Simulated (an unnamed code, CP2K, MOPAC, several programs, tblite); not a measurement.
Energy against volume for KO3I (R3m) from a database structure, at fixed shape and fractional coordinates, computed by several methods (PBE and r2SCAN, where shown, with plane waves in the unnamed code); the cell shown is that of r2SCAN. With free coordinates or axes held, a curve is too stiff, and on another method's shape its minimum isn't the method's own volume. Space group R3m (No. 160), trigonal; a = 6.239 Å, c = 7.948 Å in the conventional setting, 17.86 Å³ an atom. Around K lie 9 O at 2.94–3.17 Å; around I lie 3 O at 1.82 Å; around O lie 1 I at 1.82 Å and 3 K at 2.94–3.17 Å. (Simulation; spin polarisation is off.) Energies count from each curve's lowest point; fits are third-order Birch-Murnaghan.

```
K I O
1.0
     3.11968    1.80115    2.64933
    -3.11968    1.80115    2.64933
     0.00000   -3.60230    2.64933
K I O
1 1 3
Direct
  0.50211 0.50211 0.50211
  0.00630 0.00630 0.00630
  0.60148 0.04667 0.04667
  0.04667 0.04667 0.60148
  0.04667 0.60148 0.04667
```

PBE/SZV (CP2K), on the shape of the cell shown:

| V (Å³/atom) | E (meV/atom) |
| --- | --- |
| 15.720 | 830.47 |
| 16.792 | 529.05 |
| 17.864 | 300.97 |
| 18.936 | 128.97 |
| 20.008 | 0.00 |

The lowest point is an end point, so the minimum isn't bracketed.

PBE/DZVP (CP2K), on the shape of the cell shown:
```tsv
V (Å³/atom)	E (meV/atom)
15.720	299.35
16.792	146.64
17.864	56.44
18.936	11.54
20.008	0.00
```
The lowest point is an end point, so the minimum isn't bracketed.

Question: r2SCAN, on the shape of its own relaxed cell, gives
```csv
V (Å³/atom),E (meV/atom)
16.792,21.24
17.328,5.02
17.864,0.00
18.400,4.38
18.936,16.67
```
What equilibrium volume and bulk modulus follow?

Answer: V₀ = 17.87 Å³ an atom and B₀ = 93 GPa.

PM7 (MOPAC), on the shape of the cell shown, as a cluster of 60 atoms at the zone centre:
```tsv
V (Å³/atom)	E (meV/atom)
15.720	263.77
16.792	120.06
17.864	24.44
18.936	0.00
20.008	21.51
```
The points scatter about a smooth fit, so no fit is quoted.

Question: GFN2-xTB (tblite), on the shape of the cell shown, as a cluster of 60 atoms at the zone centre, gives
```
V (Å³/atom)  E (meV/atom)
     15.720         21.63
     16.792          0.00
     17.864         22.22
     18.936         71.42
     20.008        137.33
```
What equilibrium volume and bulk modulus follow?

Answer: V₀ = 16.70 Å³ an atom and B₀ = 104 GPa.

Wall times: r2SCAN single point in the unnamed code (5 runs, 5 atoms), 8.7 to 12 s each on 2 threads. They ran on Arm Neoverse V1. The hosts were shared, so the times are rough. The unnamed code was a development build.
